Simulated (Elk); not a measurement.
RbBr: Kohn–Sham core eigenvalues

```
Rb Br
1.0
     4.12608    0.00000    0.00000
     0.00000    4.12608    0.00000
     0.00000    0.00000    4.12608
Rb Br
1 1
Direct
  0.00000 0.00000 0.00000
  0.50000 0.50000 0.50000
```

Atom numbers follow the list: Rb1, Br2.

Structure from Materials Project entry mp-23303 (possibly hypothetical), not relaxed further.

Computed with Elk 11.2.3 with local patches, DFT, PBE, all-electron APW+lo, Dirac cores, scalar-relativistic bands.

Settings: a Γ-centred 6×6×6 k mesh, Fermi–Dirac smearing of 0.0272 eV, R·Kmax = 8 on the mean sphere radius, lmax = 10, no spin polarisation; local orbitals for empty d or f shells were added to the species files; no run of a second program bears this one out, and levels, gaps and moments can depend on Elk's basis and start.

Levels are Kohn–Sham eigenvalues in eV below the valence-band top. Cores are solved by the Dirac equation on point nuclei, without Breit or QED terms; the bands are scalar-relativistic. These are initial-state values: measured binding energies are usually larger (except deep s levels of the heaviest atoms), while splittings and shifts carry over better.

Rb1 (sphere radius 2.60 bohr, 35.40 e inside): 1s 15021.3, 2s 2000.3, 2p1/2 1813.60, 2p3/2 1752.82, 3s 291.02, 3p1/2 224.12, 3p3/2 214.99, 3d3/2 97.99, 3d5/2 96.44
Br2 (sphere radius 2.40 bohr, 33.52 e inside): 1s 13305.4, 2s 1724.06, 2p1/2 1551.69, 2p3/2 1504.19, 3s 229.72, 3p1/2 169.79, 3p3/2 162.96

Task: What are the spin–orbit splittings of the core shells of Br2?

Result: 2p 47.5 eV, 3p 6.8 eV.

The Elk run behind this (2 atoms in its input) took 65 s (wall time) on one thread of Arm Neoverse V1. Command: `OMP_NUM_THREADS=1 elk`. The host was shared with other jobs.
